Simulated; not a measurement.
Least gaps of 7 solids at two levels of theory, each on its r2SCAN cell, computed with a PAW code; one solid is withheld. Hybrids mostly run on coarser meshes. The set is drawn from solids with one anion, without Pb, Bi, Tl or Hg, whose band edges agree at both levels. No spin polarisation and no zero-point or thermal motion.

| solid | HSE06 (eV) | PBE0 (eV) | edges, HSE06 |
| --- | --- | --- | --- |
| CsAuBr3 (I4/mmm) | 1.06 | 1.63 | S₀–Γ (0.42) → S₀–Γ (0.32) |
| AgBr (rocksalt) | 2.03 | 2.69 | L → Γ |
| Cs2TiBr6 (vacancy-ordered double perovskite) | 2.76 | 3.50 | Γ → X |
| CsCdBr3 (P6_3/mmc) | 4.14 | 4.83 | Γ |
| RbBr (rocksalt) | 5.44 | 6.16 | Γ |
| LiBr (rocksalt) | 6.21 | 6.90 | K–Γ (0.78) → Γ |

Problem. Fit a straight line y = a x + b, with x the HSE06 gap and y the PBE0 gap.

Solution. n = 6, Σx = 21.640, Σy = 25.710, Σx² = 98.159, Σxy = 113.204. Then a = (nΣxy − ΣxΣy)/(nΣx² − (Σx)²) = 1.018 and b = (Σy − aΣx)/n = +0.613 eV. The standard error of a is 0.012, and the residuals are CsAuBr3 -0.06, AgBr +0.01, Cs2TiBr6 +0.08, CsCdBr3 0.00, RbBr +0.01, LiBr -0.03 eV.

Problem. KBr (rocksalt) has an HSE06 gap of 5.60 eV. Predict its PBE0 gap.

Solution. 1.018 × 5.60 + (0.613) = 6.31 eV; the run gives 6.31 eV. The miss, 0.00 eV, is within the scatter of the fitted rows (largest residual 0.08 eV).

Problem. Is the correction a rigid shift, or does it grow with the gap?

Solution. The slope, 1.018 ± 0.012, can't be told from one, so these rows are served by a rigid shift of +0.68 eV. The row-by-row corrections run from +0.57 to +0.74 eV.

Spin-orbit coupling is left out, which matters wherever the heavy atoms make up the band edges.

Where an edge lies off the special points, it is a point of the mesh or the k point where a search put PBE's edge or least direct gap, reused for the other functionals, whose own edges may lie a little apart.

The meshes of the hybrids are coarse, so their gaps aren't converged to the digits shown.

Time and hardware: 38 timed runs behind this (inputs of 2 to 10 atoms) needed 0.65 s to 8 min of wall time each (median 23 s), on 2 to 4 threads of various AMD EPYC, Arm Neoverse and Intel Xeon processors (where recorded), plus one NVIDIA H100 GPU for 2 of the runs. Of these: PBE band structure (7 runs), 0.65 to 58 s each on 2 to 4 threads; HSE06 single point (7 runs), 8.6 s to 8 min each on 2 to 4 threads, plus one NVIDIA H100 GPU for one of the runs. Each time covers all that its run computed. Some hosts were shared with other jobs. The program was a development build.
